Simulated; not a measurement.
A band-structure calculation of a 5-atom cell of Bi2Te2Se (R-3m) from a materials database with the program, at the level PBE. The cell was relaxed beforehand with r2SCAN+rVV10.

Input file:
```yaml
crystal:
  lattice:
    - [2.1516578349, 1.2422602302, 10.2731882338]
    - [-2.1516578349, 1.2422602302, 10.2731882338]
    - [0.0, -2.4845204604, 10.2731882338]
  atoms:
    - { symbol: Bi, position: [0.6067551317, 0.6067551317, 0.6067551317] }
    - { symbol: Bi, position: [0.3932448683, 0.3932448683, 0.3932448683] }
    - { symbol: Te, position: [0.2164418713, 0.2164418713, 0.2164418713] }
    - { symbol: Te, position: [0.7835581287, 0.7835581287, 0.7835581287] }
    - { symbol: Se, position: [0.0, 0.0, 0.0] }
kpoints:
  mp_grid: { grid: [8, 8, 8] }
  band_path:
    path:
      - [[0.0, 0.0, 0.0], [0.5, 0.5, 0.5], [0.8235851561715, 0.1764148438285, 0.5]]
      - [[0.5, -0.1764148438285, 0.1764148438285], [0.5, -1.467644985755e-17, 2.066304660316e-17], [0.0, 0.0, 0.0], [0.3382074219143, -0.3382074219143, -9.710641105131e-18]]
      - [[0.6617925780857, 1.602826268851e-17, 0.3382074219143], [0.5, 4.132609320631e-17, 0.5], [0.0, 0.0, 0.0]]
    npoints: 10
hamiltonian:
  xc: pbe
scf:
  occupations: { method: fermi_dirac, width: 0.02 }
  n_extra_bands: 5
output:
  forces: true
  stress: true
  eigenvalues: true
  write_density: true
  write_potential: true
  elf: true
  volumetric_format: npy
```

Run as `dft run input.yaml --threads 4 --pin off --max-ram 5529MiB --backend cpu --events-out ev --progress --plain --runs-dir out`. Wall time 11 s on 4 threads of Arm Neoverse V2 (shared host); peak host memory 0.77 GiB.

The log, with set-up remarks and timings taken out:
```
scf.n_extra_bands = 5 over 39 filled bands (N_el = 78.0): the run solves 44 bands
Functional definition: PBE
Crystal: 5 atoms, lattice volume = 164.756 Å³
Basis set: ecut = 420 eV, 3209 PW (Γ), FFT grids on a1−a2, a2, −a2+a3
Symmetry: 12 space group operations
Space group: R-3m (ITA 166)
k-points: 65 of 512
preconditioner: auto → Resta (q_TF=auto, 2.409 Å⁻¹)  ε∞=4.8  [insulator: Δε(μ)=0.276 eV  σ=0.020 eV  ℏωp=15.3 eV]
SCF converged after 7 iterations
Free energy (F): -44223.591668 eV
Fermi energy:    8.843284 eV
--- Per-component energies (eV) ---
  E_band       = -1136.027276
  E_kinetic    = 1081.800106
  E_local      = -8590.174142
  E_nonlocal   = -93.412088
  E_hartree    = 4087.024834
  E_xc         = -656.489780
  E_vxc        = -595.963970
  E_paw        = -32561.249121
  E_vpaw       = -1112.331037
  E_ewald      = -7491.089677
  E_smearing   = -0.000001
--- Forces (eV/Å), atoms counted from 1 ---
  atom   1  Bi      0.00000      0.00000      0.08037
  atom   2  Bi      0.00000      0.00000    -0.08037
  atom   3  Te      0.00000      0.00000    -0.18222
  atom   4  Te      0.00000      0.00000      0.18222
  atom   5  Se      0.00000      0.00000      0.00000
--- Stress (GPa, compression-positive) ---
        1.738021       0.000000       0.000000
        0.000000       1.738021       0.000000
        0.000000       0.000000       1.648284
  P = ⅓ Tr σ = 1.7081 GPa (17.081 kbar)
```

Levels along the path, in eV from the valence top (v1 is the last filled band, c1 the first empty one):
```csv
point,distance (1/Å),v1,c1
Γ,0.00,0.00,0.28
·,0.15,-0.34,0.60
T,0.31,-0.60,0.80
·,0.78,-0.93,1.73
H₂,1.25,-0.70,1.42
H₀,1.25,-0.70,1.42
·,1.46,-1.16,2.20
·,1.71,-0.63,0.99
L,1.77,-0.60,0.88
·,2.11,-0.60,1.03
·,2.53,-0.15,0.56
Γ,2.62,0.00,0.28
·,3.01,-0.46,1.17
·,3.50,-0.63,1.56
S₀,3.60,-0.67,1.42
S₂,3.60,-0.67,1.42
·,3.74,-0.61,1.25
·,3.98,-0.96,1.38
F,4.08,-1.02,1.39
·,4.34,-1.25,1.64
·,4.77,-0.39,0.89
Γ,4.94,0.00,0.28
```

Planar averages along the third cell vector, from rho_z.tsv and v_z.tsv (valence density with its augmentation; electrostatic potential energy of an electron, of which only differences have a meaning):
```tsv
z (Å)	ρ (e/Å³)	v_es (eV)
0.00	0.581	7.47
0.70	0.474	7.79
1.41	0.427	8.22
2.11	0.495	8.17
2.82	0.518	6.87
3.52	0.470	4.85
4.23	0.434	3.43
4.93	0.441	2.88
5.28	0.444	2.85
5.99	0.436	3.06
6.69	0.446	4.03
7.40	0.498	5.85
8.10	0.518	7.69
8.81	0.458	8.31
9.51	0.427	8.03
10.22	0.546	7.57
```

The PBE gap is direct at Γ: 0.28 eV. Edges are sought over the mesh and the listed points. The mean pressure at these positions is +1.71 GPa, compression counted positive. The largest force is 0.18 eV/Å.

(Simulation; spin polarisation is off.)

Spin-orbit coupling is left out; in compounds of Pb, Bi, Tl or Hg it can lower a gap by up to about 1 eV, split its edges or invert the bands.
